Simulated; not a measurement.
SiO2:

```
Si O
1.0
     4.23317    0.00000    0.00000
     0.00000    4.23317    0.00000
     0.00000    0.00000    2.69349
Si O
2 4
Direct
  0.00000 0.00000 0.00000
  0.50000 0.50000 0.50000
  0.80684 0.19316 0.50000
  0.30684 0.30684 0.00000
  0.19316 0.80684 0.50000
  0.69316 0.69316 0.00000
```

The cell comes from a database or a generator and needn't be the stable form of this composition.

| Property | Result |
| --- | --- |
| Program | unnamed code |
| Task | relaxation of cell and atoms |
| Functional | r2SCAN |
| Potentials or basis | built-in PAW |
| Cutoff | 500 eV (not typed: the program's choice for these potentials) |
| k mesh | 6 × 6 × 10 |
| Occupations | fermi-dirac, width 0.05 eV |
| Spin | no spin polarisation |

At the start: volume 8.04 Å³/atom.

Task: Where does the relaxation end?

Result: It ends after 7 steps and the volume is 7.79 Å³/atom (-3.2 %); space group P4_2/mnm (No. 136, to 0.05 Å).

The path:
| step | energy change (eV) | largest force (eV/Å) | volume (Å³) |
| --- | --- | --- | --- |
| 1 | 0.0000 | 0.0995 | 48.27 |
| 2 | -0.0320 | 0.0226 | 47.59 |
| 3 | -0.0467 | 0.0257 | 46.71 |
| 4 | -0.0468 | 0.0172 | 46.74 |
| 5 | -0.0468 | 0.0022 | 46.74 |
| 6 | -0.0468 | 0.0000 | 46.74 |
| 7 | -0.0456 | 0.0003 | 46.74 |

Final structure:
```xyz
6
Lattice="4.1850 0.0000 0.0000 0.0000 4.1850 0.0000 0.0000 0.0000 2.6688" Properties=species:S:1:pos:R:3 pbc="T T T"
Si    0.0000    0.0000    0.0000
Si    2.0925    2.0925    1.3344
O     3.3735    0.8115    1.3344
O     1.2810    1.2810    0.0000
O     0.8115    3.3735    1.3344
O     2.9040    2.9040    0.0000
```

Caveat: the plane-wave basis is chosen anew once the cell has moved, so the energies of steps on either side of that aren't comparable; the PAW data sets come from PBE, with cores solved anew for the run's functional, which leaves a small shift of forces and pressure.

The r2SCAN cell relaxation behind this (6 atoms in its input) took 33 s (wall time) on 2 threads of Arm Neoverse V1, with a peak memory of 0.46 GiB. Command: `dft run input.yaml --threads 2 --pin off --max-ram 5632MiB --backend cpu --events-out ev --progress --plain --runs-dir out`. The host was shared with other jobs. The program was a development build.
